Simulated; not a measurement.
Wanted: the native input for a run.

```yaml
Task: band structure
Functional: PBEsol
Potentials_or_basis: all-electron LAPW, scalar-relativistic
Cutoff: 174 eV (chosen from the basis error)
Basis_error_allowed: 0.002 eV/atom
k_mesh: 8 × 8 × 5
Occupations: fermi-dirac, width 0.05 eV
Spin: no spin polarisation
```

Crystal: MgBr2.

```
CELL_PARAMETERS angstrom
3.81000 0.00000 0.00000
-1.90500 3.29956 0.00000
0.00000 0.00000 6.26000
ATOMIC_POSITIONS crystal
Br 0.66667 0.33333 0.75000
Br 0.33333 0.66667 0.25000
Mg 0.00000 0.00000 0.00000
```

One way to write it, as run:

input.yaml

```yaml
crystal:
  lattice:
    - [3.81, 0.0, 0.0]
    - [-1.905, 3.2995567884, 0.0]
    - [0.0, 0.0, 6.26]
  atoms:
    - { symbol: Br, position: [0.6666666667, 0.3333333333, 0.75] }
    - { symbol: Br, position: [0.3333333333, 0.6666666667, 0.25] }
    - { symbol: Mg, position: [0.0, 0.0, 0.0] }
kpoints:
  mp_grid: { grid: [8, 8, 5] }
  band_path:
    path:
      - [0.0, 0.0, 0.0]
      - [0.5, 0.0, 0.0]
      - [0.3333333333, 0.3333333333, 0.0]
      - [0.0, 0.0, 0.0]
      - [0.0, 0.0, 0.5]
      - [0.5, 0.0, 0.5]
      - [0.3333333333, 0.3333333333, 0.5]
      - [0.0, 0.0, 0.5]
    npoints: 10
scf:
  occupations: { method: fermi_dirac, width: 0.05 }
hamiltonian:
  xc: pbesol
  pseudopotentials: { kind: all_electron, lapw: { basis_error: 0.002 } }
output:
  forces: true
  stress: true
  eigenvalues: true
```

Potentials or basis: all-electron LAPW, scalar-relativistic.

Run with:

```sh
$ dft run input.yaml --threads 2 --pin off --max-ram 8192MiB --backend cpu --events-out ev --progress --plain --runs-dir out
```

Results of the run:

```yaml
Pressure: -0.9 GPa
Largest_force: 0.402 eV/Å
Band_gap_on_the_k_mesh: 4.12 eV, direct
Band_gap_along_the_path: 4.12 eV, direct
```

Caveat: the cell's inner coordinates are idealised or old, which leaves forces on the atoms; this functional lacks dispersion, which binds the layers, so the pressure and a relaxed spacing across them are unreliable.

Run time: 5.5 s on 2 threads of Intel(R) Xeon(R) 6975P-C (Granite Rapids), on a shared host, peak memory 0.36 GiB.
